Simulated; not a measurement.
Alloying Au with Ag

Method: DFT PBEsol, scalar-relativistic, plane waves, PAW. (420 eV cutoff, 8×8×8 k-mesh, Gaussian smearing of 0.10 eV, no spin polarisation)

The relaxed crystal:

```
Au
1.0
     2.81454    0.00000    4.81156
     2.81454    0.00000   -4.81156
    -2.81454    5.03543    0.00000
Au
8
Direct
  0.29383 0.04383 0.33766
  0.29383 0.04383 0.83766
  0.79383 0.54383 0.33766
  0.79383 0.54383 0.83766
  0.70617 0.95617 0.66234
  0.70617 0.95617 0.16234
  0.20617 0.45617 0.66234
  0.20617 0.45617 0.16234
```

Ag takes some of the 8 Au sites (atoms counted from 1 in the order above); cell and atoms are relaxed within the symmetry of each ordered start. The mixing energy is per mixed site over the two end members in this structure and cell, which needn't be the stable phases, so a gain doesn't show that the mixture is stable. These are small ordered cells, not random alloys.

Spin–orbit coupling is left out, which can shift energies with elements as heavy as these.

(1) Give the relaxed cell with Ag on sites 1 2 3 5 6 8.

Answers

(1)
```xyz
8
Lattice="2.8693 0.0000 4.7239 2.8626 0.0000 -4.7198 -2.8659 4.9590 -0.0021" Properties=species:S:1:pos:R:3 pbc="T T T"
Ag    0.0065    1.6546    1.1690
Ag   -1.4321    4.1403    1.1794
Ag    2.8611    1.6546    1.1940
Au    1.4338    4.1344    1.1815
Ag    2.8651    3.2982   -1.1784
Ag    4.2924    0.8249   -1.1659
Au   -0.0008    3.3041   -1.1805
Ag    1.4378    0.8249   -1.1909
```
Mixing energy -36.7 meV/site, space group C2/c (15).

Timing: 4 of the runs behind this (PBEsol cell relaxation; inputs of 8 atoms) took 3 to 6.7 min of wall time each, on one thread of AMD EPYC 7R43 (Zen 3). Launch command: `dft run input.yaml --threads 1 --pin off --max-ram 2560MiB --backend cpu --events-out ev --progress --plain --runs-dir out`. The hosts were shared with other jobs. The program was a development build.
